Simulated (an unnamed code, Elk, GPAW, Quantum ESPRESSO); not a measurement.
# Au: 4 runs at one level of theory

```
CELL_PARAMETERS angstrom
2.81549 0.00000 0.00000
-0.01296 2.82018 0.00000
-1.13789 -1.18541 4.92401
ATOMIC_POSITIONS crystal
Au 0.66698 0.63452 0.27170
Au 0.32832 0.32418 0.72507
```

This isn't the form of Au at room conditions, which is fcc.

Atoms were shifted at random by some hundredths of an Å from the given cell, which wasn't relaxed again for these runs.

Alike in all runs: task single point; functional PBEsol; k mesh 10 × 10 × 6; occupations fermi-dirac, width 0.05 eV; no spin polarisation; no spin-orbit coupling. Pressure is positive in compression and, in plane waves, holds the error of the finite cutoff.

| program and potentials | plane-wave cutoff (eV) | notes | band gap (eV) | pressure (GPa) | largest force (eV/Å) | energy over the undisturbed cell (meV/atom) |
| --- | --- | --- | --- | --- | --- | --- |
| GPAW, PAW data sets generated for this functional | 600 | this data set often lies off other programs | no gap | -5.87 | 0.231 | 1.98 |
| Quantum ESPRESSO, GBRV 1.5 PBEsol | 612 | - | no gap | -8.20 | 0.231 | 1.78 |
| Elk, all-electron APW+lo, large basis | - | - | no gap | - | 0.229 | - |
| unnamed code, all-electron LAPW, scalar-relativistic | - | - | no gap | -7.91 | 0.224 | - |

Force on atom 1 (Au), eV/Å:

| program and potentials | x | y | z |
| --- | --- | --- | --- |
| GPAW, PAW data sets generated for this functional | 0.046 | 0.048 | 0.221 |
| Quantum ESPRESSO, GBRV 1.5 PBEsol | 0.040 | 0.040 | 0.224 |
| Elk, all-electron APW+lo, large basis | 0.042 | 0.042 | 0.221 |
| unnamed code, all-electron LAPW, scalar-relativistic | 0.041 | 0.041 | 0.217 |

None finds a gap. The pressure spans -8.20 (Quantum ESPRESSO, GBRV 1.5 PBEsol) to -5.87 GPa (GPAW, PAW data sets generated for this functional), with all-electron results at -7.91.

Differences between rows come from potentials, basis sets and numerical settings, since the functional is the same but for its coding. Runs on potential files found faulty are left out.

Wall time of the runs with 2 atoms in the input: PBEsol single point in the unnamed code, 2.5 min on one thread. They ran on various AMD EPYC and Arm Neoverse processors. The hosts were shared with other jobs. The unnamed code was a development build. The version of Quantum ESPRESSO was 7.5.
